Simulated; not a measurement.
Debugging a convergence test of the k-point mesh of GdIn, space group P4/mmm (the Python package of the program (0.2.0)).

Contents of `gdin.cif`:
```cif
data_GdIn
_cell_length_a 3.830000
_cell_length_b 3.830000
_cell_length_c 3.640000
_cell_angle_alpha 90.00000
_cell_angle_beta 90.00000
_cell_angle_gamma 90.00000
_symmetry_space_group_name_H-M 'P 1'
_symmetry_Int_Tables_number 1
loop_
_symmetry_equiv_pos_as_xyz
'x, y, z'
loop_
_atom_site_label
_atom_site_type_symbol
_atom_site_fract_x
_atom_site_fract_y
_atom_site_fract_z
Gd1 Gd    0.000000    0.000000    0.000000
In2 In    0.500000    0.500000    0.500000
```

The script, `kconv.py`:
```python
"""k-point test for GdIn."""

import dft as az
from ase.io import read
from tabulate import tabulate

FUNCTIONAL = "pbesol"
CUTOFF_EV = 450
FILLING = "fermi_dirac"
MAX_SCF = 90


def main() -> None:
    atoms = read("gdin.cif")
    system = az.Crystal.from_ase(atoms).moments(Gd=7)

    job = (
        system.calculation()
        .functional(FUNCTIONAL)
        .pseudopotentials("paw")
        .basis(CUTOFF_EV)
        .occupations(FILLING)
        .spin("collinear", total=10, lock="hard")
        .scf(max_iterations=MAX_SCF)
    )

    rows = []
    for value in [(2, 2, 2), (3, 3, 3), (4, 4, 4), (5, 5, 5), (6, 6, 6), (7, 7, 8)]:
        r = job.kpoints(*value).run(threads=1).report
        rows.append((value, r["free_energy_ev"] / len(r["lattice"]["sites"]), r["n_iterations"], r["magnetization_mub"], r["n_kpoints"]))

    print(tabulate(rows, headers=["mesh", "F/atom (eV)", "iterations", "moment (muB)", "k-points"], floatfmt=".4f", tablefmt="github"))

    # the last row is the reference
    for row in rows[:-1]:
        shift = 1000 * (row[1] - rows[-1][1])
        print(f"{row[0]}: {shift:+.2f} meV/atom" + ("  (within 5 meV)" if abs(shift) < 5 else ""))


if __name__ == "__main__":
    main()
```

```console
$ python kconv.py
DeckWarning: where an SCF of this run starts from atoms to list the orders of its open shells, In (site 1, from 0) starts with 1.00 μB on its 5p shell, in the place of the 3.00 μB that the deck gives [...]
| mesh      |   F/atom (eV) |   iterations |   moment (muB) |   k-points |
|-----------|---------------|--------------|----------------|------------|
| (2, 2, 2) |    -7376.7274 |            9 |        10.0000 |          6 |
| (3, 3, 3) |    -7376.3195 |           10 |        10.0000 |          6 |
| (4, 4, 4) |    -7376.3785 |           10 |        10.0000 |         18 |
| (5, 5, 5) |    -7376.4026 |           10 |        10.0000 |         18 |
| (6, 6, 6) |    -7376.3928 |           10 |        10.0000 |         40 |
| (7, 7, 8) |    -7376.3923 |           10 |        10.0000 |         50 |
(2, 2, 2): -335.09 meV/atom
(3, 3, 3): +72.77 meV/atom
(4, 4, 4): +13.81 meV/atom
(5, 5, 5): -10.32 meV/atom
(6, 6, 6): -0.52 meV/atom  (within 5 meV)
```
(Warnings from the package without file and line, shortened.)

The script ran to its end, but the result can't be trusted. Why?

The fault: an unphysical total moment is held. Mended:

```diff
--- before
+++ after
@@ -22,3 +22,3 @@
         .occupations(FILLING)
-        .spin("collinear", total=10, lock="hard")
+        .spin("collinear")
         .scf(max_iterations=MAX_SCF)
```

With that change:

`python kconv.py` gives:
```text
| mesh      |   F/atom (eV) |   iterations |   moment (muB) |   k-points |
|-----------|---------------|--------------|----------------|------------|
| (2, 2, 2) |    -7377.5183 |           10 |         7.9683 |          6 |
| (3, 3, 3) |    -7377.3172 |           10 |         7.0461 |          6 |
| (4, 4, 4) |    -7377.2449 |           10 |         7.2132 |         18 |
| (5, 5, 5) |    -7377.2351 |           10 |         7.1776 |         18 |
| (6, 6, 6) |    -7377.2323 |           10 |         7.1330 |         40 |
| (7, 7, 8) |    -7377.2381 |           10 |         7.1706 |         50 |
(2, 2, 2): -280.11 meV/atom
(3, 3, 3): -79.07 meV/atom
(4, 4, 4): -6.72 meV/atom
(5, 5, 5): +3.06 meV/atom  (within 5 meV)
(6, 6, 6): +5.88 meV/atom
```

What to keep in mind:
- Open f shells: without a Hubbard U, without spin-orbit coupling; the state reached hangs on the start and needn't be the lowest.
- The overall sign of a collinear moment is arbitrary, and semilocal functionals can give small moments to compounds that are paramagnetic.
- A row within the bound is followed by one outside it, so the series isn't shown to be converged.
- The starting cell is as deposited in a crystallographic database; the results hold for this polymorph, which needn't be the stable one.
- Shifts are counted from the finest mesh, which is itself no proven limit.
- It ran for 29 s on 1 thread of Arm Neoverse V2, on a shared host, peak memory 0.57 GiB.
